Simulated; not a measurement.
Crystal: In2Au.

```
Au In
1.0
     0.00000    3.25100    3.25100
     3.25100    0.00000    3.25100
     3.25100    3.25100    0.00000
Au In
1 2
Direct
  0.00000 0.00000 0.00000
  0.75000 0.75000 0.75000
  0.25000 0.25000 0.25000
```

```yaml
Program: an electronic-structure code
Task: relaxation of cell and atoms
Functional: PBEsol
Potentials_or_basis: built-in PAW
Cutoff: "420 eV (not typed: the program's choice for these potentials)"
k_mesh: 7 × 7 × 7
Occupations: fermi-dirac, width 0.05 eV
Spin: no spin polarisation
```

At the start: volume 22.91 Å³/atom.

Q: Where does the relaxation end?

A: It ends after 4 steps and the volume is 23.46 Å³/atom (+2.4 %); space group Fm-3m (No. 225, to 0.05 Å).

The path:
```tsv
step	energy change (eV)	largest force (eV/Å)	volume (Å³)
1	0.0000	0.0000	68.72
2	-0.0046	0.0000	71.23
3	-0.0069	0.0000	70.38
4	-0.0074	0.0000	70.38
```

Final structure:
```
CELL_PARAMETERS angstrom
0.00000 3.27691 3.27691
3.27691 0.00000 3.27691
3.27691 3.27691 0.00000
ATOMIC_POSITIONS crystal
Au 0.00000 0.00000 0.00000
In 0.75000 0.75000 0.75000
In 0.25000 0.25000 0.25000
```

Caveat: the plane-wave basis is chosen anew once the cell has moved, so the energies of steps on either side of that aren't comparable; the PAW data sets come from PBE, with cores solved anew for the run's functional, which leaves a small shift of forces and pressure.

The PBEsol cell relaxation behind this (3 atoms in its input) took 6.5 s (wall time) on 2 threads of Arm Neoverse V1, with a peak memory of 0.37 GiB. Command: `dft run input.yaml --threads 2 --pin off --max-ram 5632MiB --backend cpu --events-out ev --progress --plain --runs-dir out`. The host was shared with other jobs. The program was a development build.
